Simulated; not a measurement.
**Deforming BAs**

```
B As
1.0
     0.00000    2.38850    2.38850
     2.38850    0.00000    2.38850
     2.38850    2.38850    0.00000
B As
1 1
Direct
  0.00000 0.00000 0.00000
  0.75000 0.75000 0.75000
```

Atoms are numbered in the order listed.

The cell is COD entry 9008833, as deposited and not checked against the literature; nothing was relaxed.

Theory: DFT, PBE, all-electron LAPW, scalar-relativistic.

Numerical set-up: a Γ-centred 15×15×15 k mesh, Fermi–Dirac smearing of 0.03 eV, basis error target 0.25 meV/atom, no spin polarisation.

The unchanged cell is at 2.73 GPa.

Semilocal functionals give too small gaps.

x, y and z are the Cartesian axes of the cell as listed; fractional coordinates follow a strain, and an engineering shear is twice the off-diagonal strain component.

Question: With this change (equal xy, yz and zx engineering shear strains of -3 %), what becomes of the energy and stress and forces and gap?

Answer: Energy change +21 meV/atom; stress change (xx, yy, zz, yz, xz, xy) 0.54, 0.54, 0.54, 5.37, 5.37, 5.37 GPa, compression positive; change of the force on As2 (-0.273, -0.273, -0.273) eV/Å; gap on the k mesh 1.19 → 1.11 eV.

With equal xy, yz and zx engineering shear strains of -1 %: energy change +2 meV/atom; stress change (xx, yy, zz, yz, xz, xy) 0.06, 0.06, 0.06, 1.73, 1.73, 1.73 GPa, compression positive; change of the force on As2 (-0.079, -0.079, -0.079) eV/Å; gap on the k mesh 1.19 → 1.17 eV.

Question: With this change (equal xy, yz and zx engineering shear strains of +2 %), what becomes of the energy and stress and forces and gap?

Answer: Energy change +8 meV/atom; stress change (xx, yy, zz, yz, xz, xy) 0.23, 0.23, 0.23, -3.29, -3.29, -3.29 GPa, compression positive; change of the force on As2 (0.125, 0.125, 0.125) eV/Å; gap on the k mesh 1.19 → 1.14 eV.

Question: With this change (equal xy, yz and zx engineering shear strains of -2 %), what becomes of the energy and stress and forces and gap?

Answer: Energy change +9 meV/atom; stress change (xx, yy, zz, yz, xz, xy) 0.24, 0.24, 0.24, 3.52, 3.52, 3.52 GPa, compression positive; change of the force on As2 (-0.169, -0.169, -0.169) eV/Å; gap on the k mesh 1.19 → 1.14 eV.

With equal xy, yz and zx engineering shear strains of +1 %: energy change +2 meV/atom; stress change (xx, yy, zz, yz, xz, xy) 0.06, 0.06, 0.06, -1.67, -1.67, -1.67 GPa, compression positive; change of the force on As2 (0.068, 0.068, 0.068) eV/Å; gap on the k mesh 1.19 → 1.17 eV.

Question: With this change (equal xy, yz and zx engineering shear strains of +3 %), what becomes of the energy and stress and forces and gap?

Answer: Energy change +19 meV/atom; stress change (xx, yy, zz, yz, xz, xy) 0.50, 0.50, 0.50, -4.86, -4.86, -4.86 GPa, compression positive; change of the force on As2 (0.173, 0.173, 0.173) eV/Å; gap on the k mesh 1.19 → 1.10 eV.

Run times: 7 timed runs behind this (inputs of 2 atoms) took 37 to 66 s of wall time each (median 65 s), on one thread of Intel Xeon Platinum 8488C (Sapphire Rapids), where recorded. Launch command of the longest: `dft run input.yaml --threads 1 --pin off --max-ram 3072MiB --backend cpu --events-out ev --progress --plain --runs-dir out`. Some hosts were shared, and the program was a development build.
